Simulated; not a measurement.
**Calculated gradients around a point defect for Sb2S3 with phosphorus replacing S**

Defect: phosphorus replacing S, cell charge -1, 40 atoms; a supercell of Sb2S3 (space group Pnma) built from an entry of the Crystallography Open Database (COD), with the ions relaxed around the defect (PBE).

Space group Pm (No. 6); a = 11.2230, b = 7.6778, c = 11.3110 Å.

| site | Wyckoff | site symmetry | x | y | z |
| --- | --- | --- | --- | --- | --- |
| Sb1 | 2c | 1 | 0.3231 | 0.7483 | 0.4706 |
| Sb3 | 1b | m | 0.8238 | 0.5000 | 0.0261 |
| Sb4 | 1a | m | 0.8232 | 0.0000 | 0.0208 |
| Sb5 | 2c | 1 | 0.1742 | 0.7506 | 0.9749 |
| Sb7 | 1b | m | 0.6742 | 0.5000 | 0.5320 |
| Sb8 | 1a | m | 0.6829 | 0.0000 | 0.5379 |
| Sb9 | 1b | m | 0.0347 | 0.5000 | 0.3502 |
| Sb10 | 1a | m | 0.0314 | 0.0000 | 0.3487 |
| Sb11 | 2c | 1 | 0.5327 | 0.7509 | 0.1522 |
| Sb13 | 1b | m | 0.4642 | 0.5000 | 0.8483 |
| Sb14 | 1a | m | 0.4664 | 0.0000 | 0.8484 |
| Sb15 | 2c | 1 | 0.9777 | 0.7406 | 0.6477 |
| S17 | 2c | 1 | 0.1891 | 0.7506 | 0.2881 |
| S19 | 1b | m | 0.6899 | 0.5000 | 0.2085 |
| S20 | 1a | m | 0.6902 | 0.0000 | 0.2059 |
| S21 | 2c | 1 | 0.3075 | 0.7506 | 0.7919 |
| S23 | 1b | m | 0.8147 | 0.5000 | 0.7088 |
| S24 | 1a | m | 0.8086 | 0.0000 | 0.7149 |
| P | 1b | m | 0.1286 | 0.5000 | 0.5532 |
| S26 | 1a | m | 0.1274 | 0.0000 | 0.5478 |
| S27 | 2c | 1 | 0.6222 | 0.7498 | 0.9493 |
| S29 | 1b | m | 0.3741 | 0.5000 | 0.0508 |
| S30 | 1a | m | 0.3750 | 0.0000 | 0.0499 |
| S31 | 2c | 1 | 0.8754 | 0.7533 | 0.4513 |
| S33 | 1b | m | 0.4398 | 0.5000 | 0.3736 |
| S34 | 1a | m | 0.4403 | 0.0000 | 0.3721 |
| S35 | 2c | 1 | 0.9373 | 0.7522 | 0.1223 |
| S37 | 1b | m | 0.0587 | 0.5000 | 0.8769 |
| S38 | 1a | m | 0.0609 | 0.0000 | 0.8757 |
| S39 | 2c | 1 | 0.5562 | 0.7451 | 0.6265 |

One atom of each set is listed; the run and its k-mesh use a cell of 40 atoms with edges of 11.31, 7.68, 11.22 Å.

Method: Kohn–Sham DFT, PBE, plane waves and PAW, scalar-relativistic, 420 eV cutoff, Γ-centred 2×3×2 k-points, Fermi–Dirac smearing 0.01 eV, cell charge -1.

Conventions: |V_zz| ≥ |V_yy| ≥ |V_xx|, η = (V_xx − V_yy)/V_zz, C_Q = eQV_zz/h.

Moments used: Q(121Sb) = -543.0 mb; Q(33S) = -69.40 mb. A dash for C_Q marks nuclei without such a moment.

The last gradient column comes from a run on the pure host: its own cell of 20 atoms at the same lattice, PBE, 3×7×3 k-points, ions relaxed with PBE. Small differences can come from the two k-meshes.

**Question.** List the sites by distance from the defect with their parameters.

**Answer.** The run is not spin-polarised.

| site | atoms alike | distance (Å) | V_zz (10²¹ V/m²) | η | C_Q (MHz) | V_zz (η) in the pure host |
| --- | --- | --- | --- | --- | --- | --- |
| P | 1 | 0.00 | 2.48 | 0.91 | – | S 6.26 (0.84) |
| Sb9 | 1 | 2.53 | -40.3 | 0.01 | 530 | -17.11 (0.03) |
| Sb15 | 2 | 2.72 | 15.19 | 0.76 | -199 | -17.11 (0.03) |
| Sb1 | 2 | 3.04 | -11.94 | 0.69 | 157 | -14.27 (0.41) |
| S17 | 2 | 3.63 | 4.70 | 0.61 | -7.89 | 4.75 (0.79) |
| S31 | 2 | 3.63 | -5.74 | 0.96 | 9.63 | 6.26 (0.84) |
| S37 | 1 | 3.75 | -12.78 | 0.33 | 21.4 | -13.00 (0.33) |
| S26 | 1 | 3.84 | 6.01 | 0.54 | -10.1 | 6.26 (0.84) |
| S21 | 2 | 3.88 | 4.88 | 0.70 | -8.19 | 4.75 (0.79) |
| S23 | 1 | 3.94 | 6.25 | 0.13 | -10.5 | 4.75 (0.79) |
| S33 | 1 | 4.04 | -13.18 | 0.30 | 22.1 | -13.00 (0.33) |
| Sb10 | 1 | 4.61 | -15.37 | 0.04 | 202 | -17.11 (0.03) |
| S27 | 2 | 7.38 | 5.83 | 0.87 | -9.79 | 6.26 (0.84) |
| Sb4 | 1 | 7.38 | -13.85 | 0.49 | 182 | -14.27 (0.41) |

The nearest sites are listed, then the nearest (where missing) and the farthest of each element: 14 of 30 sites, with |V_zz| up to 22.8 on the others.

Against the pure host, among the host's own atoms, the gradient tensor moves most on Sb9 at 2.53 Å, by 23.9 along its most changed direction (V_zz from -17.11 to -40.3); on Sb4, the farthest listed (7.38 Å), it moves by 1.39. On Sb15 and S31 the largest value lies along another axis than in the host, so the two V_zz can't be compared directly.

The impurity has 3 Sb at 2.53–2.72 Å; also 2 Sb at 3.04 Å.

The defect repeats with the cell of 40 atoms, so it feels its images. S26, Sb10, S27 and Sb4 lie about as near to a second image as to the first, so V_zz and η there (zeros too) aren't those beside a lone defect. The relaxation keeps the site symmetry m of the start, so the impurity can move only within its mirror plane; a start off the site could end lower. A uniform background compensates the cell's charge. Without spin–orbit coupling (the program notes it for Sb) the gradients can shift by some per cent, and by up to a factor of two as the program warns. With these PAW files V_zz is typically within 2 to 3 % of all-electron values, but misses above 10 % occur on Sb. Where η is near 1 the sign of V_zz means little.

Time and hardware: of two timed runs behind this (inputs of 20 to 40 atoms), the shorter needed 2 min of wall time and the longer 4.6 min, on 4 threads of Arm Neoverse N1 or Intel Xeon 6975P-C (Granite Rapids). Launch command: `dft run input.yaml --threads 4 --pin off --max-ram 8192MiB --backend cpu --events-out ev --progress --plain --runs-dir out`. The machines were shared, and the program was a development build.
